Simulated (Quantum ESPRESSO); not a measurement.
## ScBi under changes of volume

One of the cells (27.328 Å³/atom); the others are scaled copies at fixed shape and fractional positions:

```
Bi Sc
1.0
     0.00000    3.01210    3.01210
     3.01210    0.00000    3.01210
     3.01210    3.01210    0.00000
Bi Sc
1 1
Direct
  0.00000 0.00000 0.00000
  0.50000 0.50000 0.50000
```

The cell comes from a database or a generator and needn't be the stable form of this composition.

```yaml
Program: Quantum ESPRESSO 7.5
Functional: PBE
Potentials_or_basis: SSSP 1.3 efficiency PBE
Cutoff: 816 eV
Density_cutoff: 5987 eV
k_mesh: 8 × 8 × 8
Occupations: fermi-dirac, width 0.05 eV
Spin: no spin polarisation
```

```tsv
volume (Å³/atom)	energy over the lowest point (meV/atom)	pressure (GPa)
25.688	22.37	4.2
26.235	10.11	2.7
26.781	2.82	1.3
27.328	0.00	0.1
27.875	?	?
28.421	6.07	-2.0
28.968	14.23	-3.0
```

What does the run at 27.875 Å³/atom give?

Energy over the lowest point 1.22 meV/atom; pressure -1.0 GPa.

Worked out: A Birch-Murnaghan fit of order 3 (a polynomial in V^(-2/3)) to the other rows has its minimum at 27.43 Å³/atom with B0 = V·E''(V) = 58 GPa and B' = 4.1. It gives 1.22 meV/atom at 27.875 Å³/atom, against the run's 1.22, and -dE/dV = -0.9 GPa, against -1.0.

Energies are extrapolated to zero smearing.

Timing: 7 timed runs behind this (PBE single point; inputs of 2 atoms) took 32 to 44 s of wall time each (median 35 s), on one thread of Arm Neoverse V1. Launch command: `OMP_NUM_THREADS=1 pw.x -in pw.in > pw.out`. The hosts were shared, so the times are rough.
